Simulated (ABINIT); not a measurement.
Crystal: TaC.

```xyz
2
Lattice="0.0000 2.2230 2.2230 2.2230 0.0000 2.2230 2.2230 2.2230 0.0000" Properties=species:S:1:pos:R:3 pbc="T T T"
Ta    0.0000    0.0000    0.0000
C     2.2230    2.2230    2.2230
```

Base run:

| Item | Value |
| --- | --- |
| Program | ABINIT 10.8.3 (patched build) |
| Functional | rPW86PBE |
| Potentials or basis | JTH PAW PBE v2.0 |
| Cutoff | 544 eV |
| k mesh | 10 × 10 × 10 |
| Occupations | fermi-dirac, width 0.05 eV |
| Spin | no spin polarisation |

Its results: band gap on the k mesh none (metal or under the smearing width); pressure 16.0 GPa.

Problem. After a change of settings the same cell gave: band gap on the k mesh none (metal or under the smearing width); pressure 6.6 GPa. Which change was it?
A. functional from rPW86PBE to WC; spin from no spin polarisation to spin-orbit coupling, no magnetisation
B. functional from rPW86PBE to LDA; potentials or basis from JTH PAW PBE v2.0 to PseudoDojo NC SR LDA v0.4.1 standard; cutoff from 544 eV to 1116 eV
C. functional from rPW86PBE to PW91
D. functional from rPW86PBE to AM05

Solution. C.

Caveats: spin-orbit coupling is left out, which moves the levels of the heavy elements; so large a pressure means that the cell lies far from this level's equilibrium, or that cutoff or potentials fall short (some runs); the potentials were made for another functional, which shifts forces and pressure (some runs); the PAW data sets were made with another functional, which shifts forces and pressure a little (some runs).

Runs at the PBE level aren't shown here.

Time and hardware: 11 timed runs behind this (inputs of 2 atoms) took 39 s to 3.7 min of wall time each (median 94 s), on one thread of Arm Neoverse V1. For example: rPW86PBE band structure, 40 s; PW91 band structure, 41 s; AM05 band structure, 46 s; LDA band structure, 95 s; PW91 band structure with spin-orbit coupling, 2.9 min; WC band structure with spin-orbit coupling, 3.7 min. Each time covers all that its run computed. The hosts were shared, so the times are rough.
